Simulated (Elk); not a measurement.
Zn L3-edge absorption of ZnO

```yaml
crystal:
  lattice:
    - [0.00000, 2.14000, 2.14000]
    - [2.14000, 0.00000, 2.14000]
    - [2.14000, 2.14000, 0.00000]
  atoms:
    - { symbol: Zn, position: [0.00000, 0.00000, 0.00000] }
    - { symbol: O, position: [0.50000, 0.50000, 0.50000] }
```

Atom numbers follow the list: Zn1, O2.

Conventional cell: a = 4.280 Å, b = 4.280 Å, c = 4.280 Å, α = 90.00°, β = 90.00°, γ = 90.00°. Zn (atom 1) is surrounded by 6 O at 2.14 Å. O (atom 2) is surrounded by 6 Zn at 2.14 Å.

The geometry is COD entry 1534836, unchecked; take it as a test cell.

These are results of DFT, PBE, all-electron APW+lo, Dirac cores, scalar-relativistic bands with second-variational spin-orbit coupling (Elk 11.2.3 with local patches), not measurements.

Numerical set-up: a Γ-centred 10×10×10 k mesh, Fermi–Dirac smearing of 0.272 eV, R·Kmax = 8 on the mean sphere radius, lmax = 10, no spin polarisation; no run of a second program bears this one out, and levels, gaps and moments can depend on Elk's basis and start; second-variational spin–orbit splittings of p shells run somewhat low.

The Zn 2p shell is put among the bands by a local orbital, and Im ε is summed over dipole transitions between independent particles: no core hole and no many-body shifts, Lorentzian width 0.27 eV, then smoothed by a Gaussian of σ = 0.45 eV. The mean is that of the xx, yy and zz components. Energies count from the threshold (the core level to the lowest empty state), 991 eV on the Kohn–Sham scale; measured edges lie higher. Transitions from the deeper spin–orbit partner start 23.5 eV higher and lie outside the range shown. Heights depend on the basis. Peak positions grow less certain, by 1 to 2 eV, past some 12 eV over an onset, and fine ripples come from the finite k mesh.

(1) Where do the distinct peaks (prominence of 5 units or more within the range shown) of the orientation-averaged spectrum lie (height, with the largest as 100)?

(2) Tabulate the spectrum, scaled to 100 at the maximum of the mean.

Results:

(1) 5.4 eV (26), 10.3 eV (100).

(2) 
```json
{"E − threshold (eV)": "-1.4", "mean": "2"}
{"E − threshold (eV)": "-0.6", "mean": "2"}
{"E − threshold (eV)": "0.3", "mean": "2"}
{"E − threshold (eV)": "1.1", "mean": "2"}
{"E − threshold (eV)": "2.0", "mean": "4"}
{"E − threshold (eV)": "2.8", "mean": "7"}
{"E − threshold (eV)": "3.7", "mean": "14"}
{"E − threshold (eV)": "4.5", "mean": "24"}
{"E − threshold (eV)": "5.4", "mean": "26"}
{"E − threshold (eV)": "6.2", "mean": "23"}
{"E − threshold (eV)": "7.1", "mean": "20"}
{"E − threshold (eV)": "7.9", "mean": "28"}
{"E − threshold (eV)": "8.8", "mean": "42"}
{"E − threshold (eV)": "9.6", "mean": "81"}
{"E − threshold (eV)": "10.5", "mean": "96"}
{"E − threshold (eV)": "11.3", "mean": "58"}
{"E − threshold (eV)": "12.2", "mean": "36"}
{"E − threshold (eV)": "13.0", "mean": "30"}
{"E − threshold (eV)": "13.9", "mean": "28"}
{"E − threshold (eV)": "14.7", "mean": "30"}
{"E − threshold (eV)": "15.6", "mean": "37"}
{"E − threshold (eV)": "16.5", "mean": "50"}
{"E − threshold (eV)": "17.3", "mean": "60"}
```

The Elk run behind this (2 atoms in its input) took 4.4 min of wall time on one thread (processor not recorded).
